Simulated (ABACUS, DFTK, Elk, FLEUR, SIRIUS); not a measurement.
Equation of state of KBr under PBEsol

It takes space group Fm-3m (No. 225, cubic). Conventional cell: a = 6.600 Å, b = 6.600 Å, c = 6.600 Å, α = 90.00°, β = 90.00°, γ = 90.00°. Br (site symmetry m-3m) has 6 K at 3.30 Å as nearest neighbours. K (site symmetry m-3m) has 6 Br at 3.30 Å as nearest neighbours.

The cell was scaled at fixed shape and fractions and run with SIRIUS, all-electron FP-LAPW, apw+lo standard; PBEsol, k mesh 7 × 7 × 7 on the cell of 2 atoms, fermi-dirac occupations of 0.05 eV, no spin polarisation, no spin-orbit coupling. Energies are those that the program minimises, any entropy of the smearing included.

| V (Å³/atom) | energy over the lowest row (meV/atom) |
| --- | --- |
| 33.7808 | 2.591 |
| 34.4995 | 0.523 |
| 35.2183 | 0.000 |
| 35.9370 | ? |
| 36.6557 | 2.955 |
| 37.3745 | 6.075 |
| 38.0932 | 10.273 |

Fit the third-order Birch-Murnaghan form, give V0, B0 and B′, and predict the energy left open.

With y = (V0/V)^(2/3), E = E0 + (9 V0 B0/16) [(y - 1)³ B′ + (y - 1)² (6 - 4y)]. Least squares through the rows shown give V0 = 35.1204 Å³/atom, E0 = -0.009 meV, B0 = 15.17 GPa (1 eV/Å³ = 160.218 GPa) and B′ = 4.47, with a largest miss of 0.031 meV. At V = 35.9370 the form with these constants gives 0.853 meV; the run gave 0.836 meV an atom. Other set-ups at this level, from all their volumes (Å³/atom, GPa): ABACUS, PseudoDojo NC SR 0.4.1 PBEsol standard, plane waves: V0 35.105, B0 15.4; DFTK, PseudoDojo SR PBEsol 0.4.1 standard (PBEsol): V0 35.106, B0 15.4; Elk, all-electron APW+lo, large basis: V0 35.127, B0 15.4; FLEUR, all-electron, FLAPW: V0 35.128, B0 15.4. Measured volume: 35.91 Å³/atom at 298.15 K (a printed reference work), so the fit lies -2.2 % from it. The runs are for a static lattice.

Wall times with 2 atoms in the input: PBEsol equation of state in Elk, 5.8 min on 2 threads. The hosts were shared with other jobs.
